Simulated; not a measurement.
## Infrared modes and screening in SrTiO3 (I4/mcm)

Perturbation theory with PBEsol in a PAW code on the PBEsol cell, ground state and force constants on a 6×6×6 mesh. Spin-unpolarised throughout; all numbers are computed.

The symmetry is I4/mcm (No. 140, tetragonal); a = 5.487 Å, c = 7.809 Å in the conventional setting, 11.76 Å³ an atom. Around Sr lie 12 O at 2.62–2.89 Å; around Ti lie 6 O at 1.95 Å; around O lie 2 Ti at 1.95 Å and 4 Sr at 2.62–2.89 Å; around O lie 2 Ti at 1.95 Å and 4 Sr at 2.74 Å.

```cif
data_structure
_symmetry_space_group_name_H-M 'I4/mcm'
_symmetry_Int_Tables_number 140
_cell_length_a 5.4874
_cell_length_b 5.4874
_cell_length_c 7.8086
_cell_angle_alpha 90.000
_cell_angle_beta 90.000
_cell_angle_gamma 90.000
_cell_volume 235.13
loop_
_atom_site_label
_atom_site_type_symbol
_atom_site_symmetry_multiplicity
_atom_site_Wyckoff_symbol
_atom_site_fract_x
_atom_site_fract_y
_atom_site_fract_z
_atom_site_occupancy
Sr1 Sr 4 b 0.00000 0.50000 0.25000 1
Ti1 Ti 4 c 0.00000 0.00000 0.00000 1
O1 O 8 h 0.27460 0.77460 0.00000 1
O2 O 4 a 0.50000 0.50000 0.25000 1
```

Optical modes without the longitudinal term (negative means imaginary):

| ω (cm⁻¹) | degeneracy | IR intensity, summed over the level ((D/Å)²/amu) |
| --- | --- | --- |
| -68 | 2 | 289.13 |
| -63 | 1 | 148.65 |
| 35 | 2 | 0.00 |
| 125 | 1 | 0.00 |
| 136 | 2 | 0.00 |
| 141 | 1 | 0.00 |
| 159 | 2 | 2.76 |
| 167 | 1 | 0.01 |
| 245 | 2 | 0.08 |
| 255 | 1 | 0.00 |
| 424 | 1 | 0.00 |
| 427 | 2 | 1.77 |
| 429 | 1 | 0.00 |
| 431 | 2 | 0.00 |
| 464 | 1 | 0.00 |
| 472 | 1 | 0.00 |
| 523 | 2 | 52.56 |
| 527 | 1 | 25.29 |
| 820 | 1 | 0.00 |

2 optical levels at Γ are imaginary (68i, 63i cm⁻¹, printed negative), so this structure is unstable at this level. Of the real levels 6 are infrared active, the strongest at 523 cm⁻¹.

The electronic dielectric tensor ε∞ is 6.31 along x and y, 6.35 along z. Born charges, averaged over directions: Sr +2.54, Ti +7.27, O -3.27 to -3.26 e.

Wall-clock times: PBE band structure (10 atoms), 8.6 s; PBE relaxation (10 atoms), 24 s; PBEsol relaxation (10 atoms), 25 s; PBEsol phonon run, 6.1 min. They ran on 4 threads of Arm Neoverse V1. Launch command: `dft run input.yaml --threads 4 --pin off --max-ram 6451MiB --backend cpu --events-out ev --progress --plain --runs-dir out`. The times give a sense of scale, and aren't a controlled comparison. The hosts were shared, so the times are rough. The program was a development build.
